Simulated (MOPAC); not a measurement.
## MgCdTe₂: one setting at a time in MOPAC

Simulated with MOPAC 23.2.5. This is a test of settings. The cell began as a database structure and was relaxed with r2SCAN in plane waves (unnamed code). It may be hypothetical. All runs are without spin polarisation.

It is tetragonal, P-4m2 (No. 115); a = 4.613 Å, c = 6.486 Å in the conventional setting, 34.50 Å³ an atom. Mg has 4 Te at 2.80 Å; Cd has 4 Te at 2.84 Å; Te has 2 Mg at 2.80 Å and 2 Cd at 2.84 Å.

The base run uses PM7 on a cluster of 32 atoms.

```
PM7 1SCF GRADIENTS AUX(PRECISION=6) THREADS=1
crystal as a cluster of 2x2x2 conventional cells

Mg 2.306486 1 2.306486 1 3.242822 1
Cd 0.000000 1 0.000000 1 0.000000 1
Te 0.000000 1 2.306486 1 1.658369 1
Te 2.306486 1 0.000000 1 4.827275 1
Mg 2.306486 1 2.306486 1 9.728466 1
Cd 0.000000 1 0.000000 1 6.485644 1
Te 0.000000 1 2.306486 1 8.144013 1
Te 2.306486 1 0.000000 1 11.312919 1
Mg 2.306486 1 6.919459 1 3.242822 1
Cd 0.000000 1 4.612972 1 0.000000 1
Te 0.000000 1 6.919459 1 1.658369 1
Te 2.306486 1 4.612972 1 4.827275 1
Mg 2.306486 1 6.919459 1 9.728466 1
Cd 0.000000 1 4.612972 1 6.485644 1
Te 0.000000 1 6.919459 1 8.144013 1
Te 2.306486 1 4.612972 1 11.312919 1
Mg 6.919459 1 2.306486 1 3.242822 1
Cd 4.612972 1 0.000000 1 0.000000 1
Te 4.612972 1 2.306486 1 1.658369 1
Te 6.919459 1 0.000000 1 4.827275 1
Mg 6.919459 1 2.306486 1 9.728466 1
Cd 4.612972 1 0.000000 1 6.485644 1
Te 4.612972 1 2.306486 1 8.144013 1
Te 6.919459 1 0.000000 1 11.312919 1
Mg 6.919459 1 6.919459 1 3.242822 1
Cd 4.612972 1 4.612972 1 0.000000 1
Te 4.612972 1 6.919459 1 1.658369 1
Te 6.919459 1 4.612972 1 4.827275 1
Mg 6.919459 1 6.919459 1 9.728466 1
Cd 4.612972 1 4.612972 1 6.485644 1
Te 4.612972 1 6.919459 1 8.144013 1
Te 6.919459 1 4.612972 1 11.312919 1
Tv 9.225945 1 0.000000 1 0.000000 1
Tv 0.000000 1 9.225945 1 0.000000 1
Tv 0.000000 1 0.000000 1 12.971288 1
```

Command: `mopac run.mop`. It took 0.62 s on 1 thread of Arm Neoverse V2 (shared host), peak memory 0.016 GiB.

It converged with a gap of 6.94 eV. MOPAC's gap is a Hartree-Fock orbital gap, usually far wider than a measured one, and its energy is the heat of formation.

Each further run moved one setting: method (Hamiltonian); CUTOFP (reach of the lattice sums in Å); CHARGE (charge of the cell); cluster (size of the cluster in conventional cells). Changes are from the base run, which isn't itself converged in every setting; energies of another Hamiltonian, functional, basis or charge aren't compared.

| setting | how it ended | gap change (eV) | energy change (meV/atom) | time (s) |
| --- | --- | --- | --- | --- |
| method = PM6-ORG | refused | – | – | 0.04 |
| CUTOFP = 40 | refused | – | – | 0.04 |
| CUTOFP = 10 | converged | -0.04 | -1.2 | 0.23 |
| method = AM1 | refused | – | – | 0.03 |
| CHARGE = 2 (poor on purpose) | refused | – | – | 0.04 |
| cluster = 1x1x1 (poor on purpose) | refused | – | – | 0.04 |
| cluster = 3x3x3 | converged | -0.06 | -41.6 | 4 |

With method = PM6-ORG nothing was computed: the Hamiltonian has no parameters for an element here. With method = AM1 nothing was computed: the Hamiltonian has no parameters for an element here. With CHARGE = 2 nothing was computed: the program refuses a charged unit cell. With cluster = 1x1x1 nothing was computed: the program refuses so small a cluster.

The end of the log, shortened, for method = PM6-ORG:

```
    T3 =     0.0000000      0.0000000     12.9712880
          CARTESIAN COORDINATES
    NO.       ATOM           X           Y           Z
          DATA ARE NOT AVAILABLE FOR ELEMENT NO. 48
          DATA ARE NOT AVAILABLE FOR ELEMENT NO. 52
          Parameters for some elements are missing
           Empirical Formula: Mg8 Cd8 Te16  =    32 atoms
 *     Error and normal termination messages reported in this calculation     *
 * Parameters for some elements are missing                                   *
 * JOB ENDED NORMALLY                                                         *
 TOTAL JOB TIME:             0.00 SECONDS
 == MOPAC DONE ==
```

No spin-orbit coupling is included; it can move band edges with weight on the heavy atoms by tenths of an eV.
